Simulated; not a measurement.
Theory: DFT PBE, scalar-relativistic, plane waves, PAW. Settings: cutoff 420 eV, Γ-centred meshes spaced at most about 0.3 Å⁻¹ (2π included), Gaussian smearing. No spin polarisation.

All energies are static (0 K, no zero-point motion).

Two relaxed structures of KMgF3:

1.

Space group R-3c:H (No. 167). a = 6.299 Å, b = 6.299 Å, c = 17.212 Å, α = 90.00°, β = 90.00°, γ = 120.00°
| atom | site | symmetry | x | y | z |
| --- | --- | --- | --- | --- | --- |
| K | 6b | -3. | 0.3333 | 0.6667 | 0.1667 |
| Mg | 6a | 32 | 0.6667 | 0.3333 | 0.0833 |
| F | 18e | .2 | 0.9588 | 0.3333 | 0.0833 |

2.

Space group Pm-3m (No. 221). a = 4.054 Å, b = 4.054 Å, c = 4.054 Å, α = 90.00°, β = 90.00°, γ = 90.00°
```tsv
atom	site	symmetry	x	y	z
K	1b	m-3m	0.5000	0.5000	0.5000
Mg	1a	m-3m	0.0000	0.0000	0.0000
F	3d	4/mm.m	0.0000	0.5000	0.0000
```

Question: Which form is favoured at zero pressure, and by what margin per atom?

Answer: Cell 2 is lower, by 280 meV/atom. Cell 1 has the calcite type, space group R-3c (No. 167), 19.7 Å³/atom and a gap of 5.54 eV on its mesh; cell 2 has the cubic perovskite type, space group Pm-3m (No. 221), 13.3 Å³/atom and a gap of 6.96 eV. Counting F atoms around K and Mg (those within 1.25 times the shortest such distance or 1.15 times the sum of covalent radii), cell 1 has K 6, Mg 3 and cell 2 has K 12, Mg 6. The denser one is the lower, and pressure would at first widen the difference. In cell 1, K has 6 F at 2.66 Å; around Mg lie 3 F at 1.84 Å; F is surrounded by 1 Mg at 1.84 Å and 2 K at 2.66 Å. In cell 2, K has 12 F at 2.87 Å and 8 Mg at 3.51 Å; around Mg lie 6 F at 2.03 Å and 8 K at 3.51 Å; F has 2 Mg at 2.03 Å, 4 K at 2.87 Å and 8 F at 2.87 Å. Origin: cell 1, invented; cell 2, reached from a cell as deposited in COD, among other starts. Checks on cell 2: no imaginary mode on a 2×2×2 q mesh.

Kohn–Sham gaps at this level usually fall short of measured ones. Cells relaxed within their symmetry can be saddle points.
